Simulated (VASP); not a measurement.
Input of a VASP 6.6.1 run:

Contents of INCAR:

```
SYSTEM = HgS
PREC = Accurate
ENCUT = 300
EDIFF = 1E-6
ISMEAR = 0
SIGMA = 0.03
LREAL = .FALSE.
LASPH = .TRUE.
NELM = 80
ALGO = Normal
ISIF = 3
LWAVE = .FALSE.
LCHARG = .FALSE.
GGA = PE
IBRION = 2
NSW = 90
EDIFFG = -0.01
KPAR = 2
```

File KPOINTS:

```
Automatic mesh
0
G
  5 5 2
  0 0 0
```

The input POSCAR:

```
HgS
1.0
    4.1450000000      0.0000000000      0.0000000000
   -2.0725000000      3.5896752987      0.0000000000
    0.0000000000      0.0000000000      9.4960000000
Hg S
3 3
Direct
    0.7198000000      0.0000000000      0.6666666667
    0.0000000000      0.7198000000      0.3333333333
    0.2802000000      0.2802000000      0.0000000000
    0.4889000000      0.0000000000      0.1666666667
    0.0000000000      0.4889000000      0.8333333333
    0.5111000000      0.5111000000      0.5000000000
```

Potentials or basis: VASP PAW PBE potentials, release 64 (Hg, S).

The run is started by

```console
$ cat potpaw_PBE.64/Hg/POTCAR potpaw_PBE.64/S/POTCAR > POTCAR
$ mpirun -np 2 vasp_std > vasp.out
```

Q: Estimate the relaxed cell.

A: a = 4.381 Å, b = 4.381 Å, c = 9.720 Å, α = 90.00°, β = 90.00°, γ = 120.00°.

Q: Predict the band gap on the k mesh.

A: 1.71 eV, indirect (least direct gap 1.71 eV).

Q: Estimate the relaxed volume.

A: 26.93 Å³/atom.

Q: What does it give for the space group after relaxing (to 0.05 Å)?

A: P3_221 (No. 154).

Forces on the atoms (eV/Å):
```
Hg  -0.009  0.000  0.000
Hg   0.004 -0.008  0.000
Hg   0.004  0.008  0.000
S    0.000  0.000  0.000
S    0.000  0.000  0.000
S    0.000  0.000  0.000
```

Caveat: the cutoff is under 1.25 times the usual one of these potentials, so pressure, stress and relaxed cells hold a basis-set (Pulay) error; spin-orbit coupling is left out, which moves the levels of the heavy elements; the volume moved by +14 % from the deposited cell, more than functionals usually miss. Expect the measured gap to be larger: semilocal functionals such as PBE lack the derivative discontinuity.

Time and hardware: the PBE cell relaxation behind this (6 atoms in its input) needed 2.4 min of wall time on 2 MPI ranks of Intel Xeon Platinum 8488C (Sapphire Rapids). The host was shared with other jobs, which can slow a run.
